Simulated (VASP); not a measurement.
# HoAs (Fm-3m) in VASP: notebook, part 2 of 6

VASP 6.6.1. The steps go on from the part before.

### Step 8. Equation of state, PBE, collinear spin, ferromagnetic start, 24.72 Å³/atom

File INCAR:

```
SYSTEM = HoAs
PREC = Accurate
ENCUT = 400
EDIFF = 1E-6
ISMEAR = 0
SIGMA = 0.05
LREAL = .FALSE.
LASPH = .TRUE.
NELM = 100
ALGO = Normal
ISIF = 2
LWAVE = .FALSE.
LCHARG = .FALSE.
ISPIN = 2
MAGMOM = 4 0
LORBIT = 11
LMAXMIX = 6
GGA = PE
ADDGRID = .FALSE.
```

File KPOINTS:

```
Automatic mesh
0
G
  2 2 2
  0 0 0
```

File POSCAR:

```
HoAs
1.0
    0.0000000000      2.9130612634      2.9130612634
    2.9130612634      0.0000000000      2.9130612634
    2.9130612634      2.9130612634      0.0000000000
Ho As
1 1
Direct
    0.5000000000      0.5000000000      0.5000000000
    0.0000000000      0.0000000000      0.0000000000
```

Command:

```console
> cat potpaw_PBE.64/Ho/POTCAR potpaw_PBE.64/As/POTCAR > POTCAR
> mpirun -np 1 vasp_std > vasp.out
```

It took 36 s on 1 thread of Intel Xeon 6975P-C (Granite Rapids), shared host; peak memory 0.16 GiB.

The run converged, but some of its settings lie outside the range that counts as converged, so its numbers aren't taken as properties of the crystal.

What came out:

```
Free energy                                           : -13.1076 eV
Pressure                                              : 1.5 GPa
Band gap on the k mesh                                : none (metal or under the smearing width)
Net moment                                            : 4.00 μB per cell
Site moments                                          : Ho +3.69; As -0.05 μB
Valence electrons inside the program's atomic spheres : Ho 18.49; As 2.87
```

Caveat: the k mesh is coarse (spacing up to 0.93 Å⁻¹), so the values aren't converged; the cutoff is under 1.25 times the usual one of these potentials, so pressure, stress and relaxed cells hold a basis-set (Pulay) error; the magnetic or orbital state may not be the lowest; spin-orbit coupling is left out, which moves the levels of the heavy elements; without U or exact exchange the f levels are misplaced, which can close gaps and shift moments and volumes.

### Step 9. Equation of state, PBE, collinear spin, ferromagnetic start, 23.28 Å³/atom

INCAR, as its differences from that of step 8:

```diff
@@ -2,3 +2,3 @@
 PREC = Accurate
-ENCUT = 400
+ENCUT = 460
 EDIFF = 1E-6
```

KPOINTS is that of step 8.

File POSCAR:

```
HoAs
1.0
    0.0000000000      2.8553616442      2.8553616442
    2.8553616442      0.0000000000      2.8553616442
    2.8553616442      2.8553616442      0.0000000000
Ho As
1 1
Direct
    0.5000000000      0.5000000000      0.5000000000
    0.0000000000      0.0000000000      0.0000000000
```

Potentials or basis: VASP PAW PBE potentials, release 64 (Ho, As).

Command:

```console
> cat potpaw_PBE.64/Ho/POTCAR potpaw_PBE.64/As/POTCAR > POTCAR
> mpirun -np 1 vasp_std > vasp.out
```

Run time: 40 s. Hardware: 1 thread of Intel Xeon 6975P-C (Granite Rapids), shared host; peak memory 0.17 GiB.

These settings aren't checked as converged: the numbers below hold their error.

What came out:

```yaml
Free_energy: -13.0381 eV
Pressure: 7.1 GPa
Band_gap_on_the_k_mesh: none (metal or under the smearing width)
Net_moment: 4.00 μB per cell
Site_moments: Ho +3.68; As -0.04 μB
Valence_electrons_inside_the_program's_atomic_spheres: Ho 18.53; As 2.91
```

Caveat: the k mesh is coarse (spacing up to 0.95 Å⁻¹), so the values aren't converged; the magnetic or orbital state may not be the lowest; spin-orbit coupling is left out, which moves the levels of the heavy elements; without U or exact exchange the f levels are misplaced, which can close gaps and shift moments and volumes.

### Step 10. Equation of state, PBE, collinear spin, ferromagnetic start, 24.72 Å³/atom

INCAR is that of step 9.

KPOINTS is that of step 9.

File POSCAR:

```
HoAs
1.0
    0.0000000000      2.9130612634      2.9130612634
    2.9130612634      0.0000000000      2.9130612634
    2.9130612634      2.9130612634      0.0000000000
Ho As
1 1
Direct
    0.5000000000      0.5000000000      0.5000000000
    0.0000000000      0.0000000000      0.0000000000
```

Command:

```console
> cat potpaw_PBE.64/Ho/POTCAR potpaw_PBE.64/As/POTCAR > POTCAR
> mpirun -np 1 vasp_std > vasp.out
```

Wall time 51 s (1 thread of Intel Xeon 6975P-C (Granite Rapids), shared host); peak memory 0.2 GiB.

These settings aren't checked as converged: the numbers below hold their error.

What came out:

```yaml
Free_energy: -13.1195 eV
Pressure: 2.1 GPa
Band_gap_on_the_k_mesh: none (metal or under the smearing width)
Net_moment: 4.00 μB per cell
Site_moments: Ho +3.69; As -0.04 μB
Valence_electrons_inside_the_program's_atomic_spheres: Ho 18.49; As 2.87
```

Caveat: the k mesh is coarse (spacing up to 0.93 Å⁻¹), so the values aren't converged; the magnetic or orbital state may not be the lowest; spin-orbit coupling is left out, which moves the levels of the heavy elements; without U or exact exchange the f levels are misplaced, which can close gaps and shift moments and volumes.

### Step 11. Equation of state, PBE, collinear spin, ferromagnetic start, 23.28 Å³/atom

INCAR, as its differences from that of step 10:

```diff
@@ -2,3 +2,3 @@
 PREC = Accurate
-ENCUT = 460
+ENCUT = 520
 EDIFF = 1E-6
```

KPOINTS is that of step 10.

File POSCAR:

```
HoAs
1.0
    0.0000000000      2.8553616442      2.8553616442
    2.8553616442      0.0000000000      2.8553616442
    2.8553616442      2.8553616442      0.0000000000
Ho As
1 1
Direct
    0.5000000000      0.5000000000      0.5000000000
    0.0000000000      0.0000000000      0.0000000000
```

Command:

```console
> cat potpaw_PBE.64/Ho/POTCAR potpaw_PBE.64/As/POTCAR > POTCAR
> mpirun -np 1 vasp_std > vasp.out
```

Wall time 49 s (1 thread of Intel Xeon 6975P-C (Granite Rapids), shared host); peak memory 0.2 GiB.

These settings aren't checked as converged: the numbers below hold their error.

What came out:

- Free energy: -13.0410 eV
- Pressure: 7.4 GPa
- Band gap on the k mesh: none (metal or under the smearing width)
- Net moment: 4.00 μB per cell
- Site moments: Ho +3.68; As -0.04 μB
- Valence electrons inside the program's atomic spheres: Ho 18.53; As 2.91

Caveat: the k mesh is coarse (spacing up to 0.95 Å⁻¹), so the values aren't converged; the magnetic or orbital state may not be the lowest; spin-orbit coupling is left out, which moves the levels of the heavy elements; without U or exact exchange the f levels are misplaced, which can close gaps and shift moments and volumes.

### Step 12. Equation of state, PBE, collinear spin, ferromagnetic start, 24.72 Å³/atom

INCAR is that of step 11.

KPOINTS is that of step 11.

File POSCAR:

```
HoAs
1.0
    0.0000000000      2.9130612634      2.9130612634
    2.9130612634      0.0000000000      2.9130612634
    2.9130612634      2.9130612634      0.0000000000
Ho As
1 1
Direct
    0.5000000000      0.5000000000      0.5000000000
    0.0000000000      0.0000000000      0.0000000000
```

Potentials or basis: VASP PAW PBE potentials, release 64 (Ho, As).

Command:

```console
> cat potpaw_PBE.64/Ho/POTCAR potpaw_PBE.64/As/POTCAR > POTCAR
> mpirun -np 1 vasp_std > vasp.out
```

Wall time 40 s (1 thread of Intel Xeon 6975P-C (Granite Rapids), shared host); peak memory 0.21 GiB.

The run converged, but some of its settings lie outside the range that counts as converged, so its numbers aren't taken as properties of the crystal.

Results:

```yaml
Free_energy: -13.1237 eV
Pressure: 2.0 GPa
Band_gap_on_the_k_mesh: none (metal or under the smearing width)
Net_moment: 4.00 μB per cell
Site_moments: Ho +3.69; As -0.05 μB
Valence_electrons_inside_the_program's_atomic_spheres: Ho 18.49; As 2.87
```

Caveat: the k mesh is coarse (spacing up to 0.93 Å⁻¹), so the values aren't converged; the magnetic or orbital state may not be the lowest; spin-orbit coupling is left out, which moves the levels of the heavy elements; without U or exact exchange the f levels are misplaced, which can close gaps and shift moments and volumes.

### Step 13. Equation of state, PBE, collinear spin, ferromagnetic start, 23.28 Å³/atom

INCAR, as its differences from that of step 12:

```diff
@@ -2,3 +2,3 @@
 PREC = Accurate
-ENCUT = 520
+ENCUT = 650
 EDIFF = 1E-6
```

KPOINTS is that of step 12.

File POSCAR:

```
HoAs
1.0
    0.0000000000      2.8553616442      2.8553616442
    2.8553616442      0.0000000000      2.8553616442
    2.8553616442      2.8553616442      0.0000000000
Ho As
1 1
Direct
    0.5000000000      0.5000000000      0.5000000000
    0.0000000000      0.0000000000      0.0000000000
```

Command:

```console
> cat potpaw_PBE.64/Ho/POTCAR potpaw_PBE.64/As/POTCAR > POTCAR
> mpirun -np 1 vasp_std > vasp.out
```

Run time: 49 s. Hardware: 1 thread of Intel Xeon 6975P-C (Granite Rapids), shared host; peak memory 0.25 GiB.

These settings aren't checked as converged: the numbers below hold their error.

What came out:

```
Free energy                                           : -13.0440 eV
Pressure                                              : 7.8 GPa
Band gap on the k mesh                                : none (metal or under the smearing width)
Net moment                                            : 4.01 μB per cell
Site moments                                          : Ho +3.68; As -0.04 μB
Valence electrons inside the program's atomic spheres : Ho 18.54; As 2.91
```

Caveat: the k mesh is coarse (spacing up to 0.95 Å⁻¹), so the values aren't converged; the magnetic or orbital state may not be the lowest; spin-orbit coupling is left out, which moves the levels of the heavy elements; without U or exact exchange the f levels are misplaced, which can close gaps and shift moments and volumes.

### Step 14. Equation of state, PBE, collinear spin, ferromagnetic start, 24.72 Å³/atom

INCAR is that of step 13.

KPOINTS is that of step 13.

File POSCAR:

```
HoAs
1.0
    0.0000000000      2.9130612634      2.9130612634
    2.9130612634      0.0000000000      2.9130612634
    2.9130612634      2.9130612634      0.0000000000
Ho As
1 1
Direct
    0.5000000000      0.5000000000      0.5000000000
    0.0000000000      0.0000000000      0.0000000000
```

Command:

```console
> cat potpaw_PBE.64/Ho/POTCAR potpaw_PBE.64/As/POTCAR > POTCAR
> mpirun -np 1 vasp_std > vasp.out
```

It took 80 s on 1 thread of Intel Xeon 6975P-C (Granite Rapids), shared host; peak memory 0.25 GiB.

These settings aren't checked as converged: the numbers below hold their error.

Results:

| Item | Value |
| --- | --- |
| Free energy | -13.0559 eV |
| Pressure | 2.0 GPa |
| Band gap on the k mesh | none (metal or under the smearing width) |
| Net moment | 3.25 μB per cell |
| Site moments | Ho +3.50; As -0.02 μB |
| Valence electrons inside the program's atomic spheres | Ho 18.49; As 2.87 |

Caveat: the k mesh is coarse (spacing up to 0.93 Å⁻¹), so the values aren't converged; the magnetic or orbital state may not be the lowest; spin-orbit coupling is left out, which moves the levels of the heavy elements; without U or exact exchange the f levels are misplaced, which can close gaps and shift moments and volumes.

### Step 15. Equation of state, PBE, collinear spin, ferromagnetic start, 23.28 Å³/atom

INCAR, as its differences from that of step 14:

```diff
@@ -2,3 +2,3 @@
 PREC = Accurate
-ENCUT = 650
+ENCUT = 220
 EDIFF = 1E-6
```

File KPOINTS:

```
Automatic mesh
0
G
  4 4 4
  0 0 0
```

File POSCAR:

```
HoAs
1.0
    0.0000000000      2.8553616442      2.8553616442
    2.8553616442      0.0000000000      2.8553616442
    2.8553616442      2.8553616442      0.0000000000
Ho As
1 1
Direct
    0.5000000000      0.5000000000      0.5000000000
    0.0000000000      0.0000000000      0.0000000000
```

Potentials or basis: VASP PAW PBE potentials, release 64 (Ho, As).

Command:

```console
> cat potpaw_PBE.64/Ho/POTCAR potpaw_PBE.64/As/POTCAR > POTCAR
> mpirun -np 1 vasp_std > vasp.out
```

Run time: 18 s. Hardware: 1 thread of Intel Xeon 6975P-C (Granite Rapids), shared host; peak memory 0.12 GiB.

The run converged, but a check on its numbers failed (symmetry, net force, bounds or a known fault of this set-up), so they aren't taken as properties of the crystal.

Caveat: the k mesh is coarse (spacing up to 0.48 Å⁻¹), so the values aren't converged; the cutoff lies under the usual one of these potentials, so the numbers hold a large basis-set error; the magnetic or orbital state may not be the lowest; spin-orbit coupling is left out, which moves the levels of the heavy elements; without U or exact exchange the f levels are misplaced, which can close gaps and shift moments and volumes.

### Step 16. Equation of state, PBE, collinear spin, ferromagnetic start, 24.72 Å³/atom

INCAR is that of step 15.

KPOINTS is that of step 15.

File POSCAR:

```
HoAs
1.0
    0.0000000000      2.9130612634      2.9130612634
    2.9130612634      0.0000000000      2.9130612634
    2.9130612634      2.9130612634      0.0000000000
Ho As
1 1
Direct
    0.5000000000      0.5000000000      0.5000000000
    0.0000000000      0.0000000000      0.0000000000
```

Command:

```console
> cat potpaw_PBE.64/Ho/POTCAR potpaw_PBE.64/As/POTCAR > POTCAR
> mpirun -np 1 vasp_std > vasp.out
```

Wall time 26 s (1 thread of Intel Xeon 6975P-C (Granite Rapids), shared host); peak memory 0.13 GiB.

The run converged, but a check on its numbers failed (symmetry, net force, bounds or a known fault of this set-up), so they aren't taken as properties of the crystal.

Caveat: the k mesh is coarse (spacing up to 0.47 Å⁻¹), so the values aren't converged; the cutoff lies under the usual one of these potentials, so the numbers hold a large basis-set error; the magnetic or orbital state may not be the lowest; spin-orbit coupling is left out, which moves the levels of the heavy elements; without U or exact exchange the f levels are misplaced, which can close gaps and shift moments and volumes.

### Step 17. Equation of state, PBE, collinear spin, ferromagnetic start, 23.28 Å³/atom

INCAR, as its differences from that of step 16:

```diff
@@ -2,3 +2,3 @@
 PREC = Accurate
-ENCUT = 220
+ENCUT = 340
 EDIFF = 1E-6
```

KPOINTS is that of step 16.

File POSCAR:

```
HoAs
1.0
    0.0000000000      2.8553616442      2.8553616442
    2.8553616442      0.0000000000      2.8553616442
    2.8553616442      2.8553616442      0.0000000000
Ho As
1 1
Direct
    0.5000000000      0.5000000000      0.5000000000
    0.0000000000      0.0000000000      0.0000000000
```

Command:

```console
> cat potpaw_PBE.64/Ho/POTCAR potpaw_PBE.64/As/POTCAR > POTCAR
> mpirun -np 1 vasp_std > vasp.out
```

Wall time 32 s (1 thread of Intel Xeon 6975P-C (Granite Rapids), shared host); peak memory 0.14 GiB.

The run converged, but a check on its numbers failed (symmetry, net force, bounds or a known fault of this set-up), so they aren't taken as properties of the crystal.

Caveat: the k mesh is coarse (spacing up to 0.48 Å⁻¹), so the values aren't converged; the cutoff lies under the usual one of these potentials, so the numbers hold a large basis-set error; the magnetic or orbital state may not be the lowest; spin-orbit coupling is left out, which moves the levels of the heavy elements; without U or exact exchange the f levels are misplaced, which can close gaps and shift moments and volumes.

### Step 18. Equation of state, PBE, collinear spin, ferromagnetic start, 24.72 Å³/atom

INCAR is that of step 17.

KPOINTS is that of step 17.

File POSCAR:

```
HoAs
1.0
    0.0000000000      2.9130612634      2.9130612634
    2.9130612634      0.0000000000      2.9130612634
    2.9130612634      2.9130612634      0.0000000000
Ho As
1 1
Direct
    0.5000000000      0.5000000000      0.5000000000
    0.0000000000      0.0000000000      0.0000000000
```

Potentials or basis: VASP PAW PBE potentials, release 64 (Ho, As).

Command:

```console
> cat potpaw_PBE.64/Ho/POTCAR potpaw_PBE.64/As/POTCAR > POTCAR
> mpirun -np 1 vasp_std > vasp.out
```

It took 35 s on 1 thread of Intel Xeon 6975P-C (Granite Rapids), shared host; peak memory 0.17 GiB.

The run converged, but a check on its numbers failed (symmetry, net force, bounds or a known fault of this set-up), so they aren't taken as properties of the crystal.

Caveat: the k mesh is coarse (spacing up to 0.47 Å⁻¹), so the values aren't converged; the cutoff lies under the usual one of these potentials, so the numbers hold a large basis-set error; the magnetic or orbital state may not be the lowest; spin-orbit coupling is left out, which moves the levels of the heavy elements; without U or exact exchange the f levels are misplaced, which can close gaps and shift moments and volumes.

### Step 19. Equation of state, PBE, collinear spin, ferromagnetic start, 23.28 Å³/atom

INCAR, as its differences from that of step 18:

```diff
@@ -2,3 +2,3 @@
 PREC = Accurate
-ENCUT = 340
+ENCUT = 220
 EDIFF = 1E-6
```

File KPOINTS:

```
Automatic mesh
0
G
  5 5 5
  0 0 0
```

File POSCAR:

```
HoAs
1.0
    0.0000000000      2.8553616442      2.8553616442
    2.8553616442      0.0000000000      2.8553616442
    2.8553616442      2.8553616442      0.0000000000
Ho As
1 1
Direct
    0.5000000000      0.5000000000      0.5000000000
    0.0000000000      0.0000000000      0.0000000000
```

Command:

```console
> cat potpaw_PBE.64/Ho/POTCAR potpaw_PBE.64/As/POTCAR > POTCAR
> mpirun -np 1 vasp_std > vasp.out
```

Run time: 22 s. Hardware: 1 thread of Intel Xeon 6975P-C (Granite Rapids), shared host; peak memory 0.13 GiB.

The run converged, but a check on its numbers failed (symmetry, net force, bounds or a known fault of this set-up), so they aren't taken as properties of the crystal.

Caveat: the k mesh is coarse (spacing up to 0.38 Å⁻¹), so the values aren't converged; the cutoff lies under the usual one of these potentials, so the numbers hold a large basis-set error; the magnetic or orbital state may not be the lowest; spin-orbit coupling is left out, which moves the levels of the heavy elements; without U or exact exchange the f levels are misplaced, which can close gaps and shift moments and volumes.

### Step 20. Equation of state, PBE, collinear spin, ferromagnetic start, 24.72 Å³/atom

INCAR is that of step 19.

KPOINTS is that of step 19.

File POSCAR:

```
HoAs
1.0
    0.0000000000      2.9130612634      2.9130612634
    2.9130612634      0.0000000000      2.9130612634
    2.9130612634      2.9130612634      0.0000000000
Ho As
1 1
Direct
    0.5000000000      0.5000000000      0.5000000000
    0.0000000000      0.0000000000      0.0000000000
```

Command:

```console
> cat potpaw_PBE.64/Ho/POTCAR potpaw_PBE.64/As/POTCAR > POTCAR
> mpirun -np 1 vasp_std > vasp.out
```

It took 24 s on 1 thread of Intel Xeon 6975P-C (Granite Rapids), shared host; peak memory 0.12 GiB.

The run converged, but a check on its numbers failed (symmetry, net force, bounds or a known fault of this set-up), so they aren't taken as properties of the crystal.

Caveat: the k mesh is coarse (spacing up to 0.37 Å⁻¹), so the values aren't converged; the cutoff lies under the usual one of these potentials, so the numbers hold a large basis-set error; the magnetic or orbital state may not be the lowest; spin-orbit coupling is left out, which moves the levels of the heavy elements; without U or exact exchange the f levels are misplaced, which can close gaps and shift moments and volumes.

### Step 21. Equation of state, PBE, collinear spin, ferromagnetic start, 23.28 Å³/atom

INCAR, as its differences from that of step 20:

```diff
@@ -2,3 +2,3 @@
 PREC = Accurate
-ENCUT = 220
+ENCUT = 400
 EDIFF = 1E-6
```

File KPOINTS:

```
Automatic mesh
0
G
  4 4 4
  0 0 0
```

File POSCAR:

```
HoAs
1.0
    0.0000000000      2.8553616442      2.8553616442
    2.8553616442      0.0000000000      2.8553616442
    2.8553616442      2.8553616442      0.0000000000
Ho As
1 1
Direct
    0.5000000000      0.5000000000      0.5000000000
    0.0000000000      0.0000000000      0.0000000000
```

Potentials or basis: VASP PAW PBE potentials, release 64 (Ho, As).

Command:

```console
> cat potpaw_PBE.64/Ho/POTCAR potpaw_PBE.64/As/POTCAR > POTCAR
> mpirun -np 1 vasp_std > vasp.out
```

Wall time 58 s (1 thread of Intel Xeon 6975P-C (Granite Rapids), shared host); peak memory 0.16 GiB.

These settings aren't checked as converged: the numbers below hold their error.

What came out:

| Item | Value |
| --- | --- |
| Free energy | -13.9136 eV |
| Pressure | 5.2 GPa |
| Band gap on the k mesh | none (metal or under the smearing width) |
| Net moment | 4.00 μB per cell |
| Site moments | Ho +3.75; As +0.04 μB |
| Valence electrons inside the program's atomic spheres | Ho 18.47; As 2.90 |

Caveat: the k mesh is coarse (spacing up to 0.48 Å⁻¹), so the values aren't converged; the cutoff is under 1.25 times the usual one of these potentials, so pressure, stress and relaxed cells hold a basis-set (Pulay) error; the magnetic or orbital state may not be the lowest; spin-orbit coupling is left out, which moves the levels of the heavy elements; without U or exact exchange the f levels are misplaced, which can close gaps and shift moments and volumes.

(Continued in part 3 of 6.)
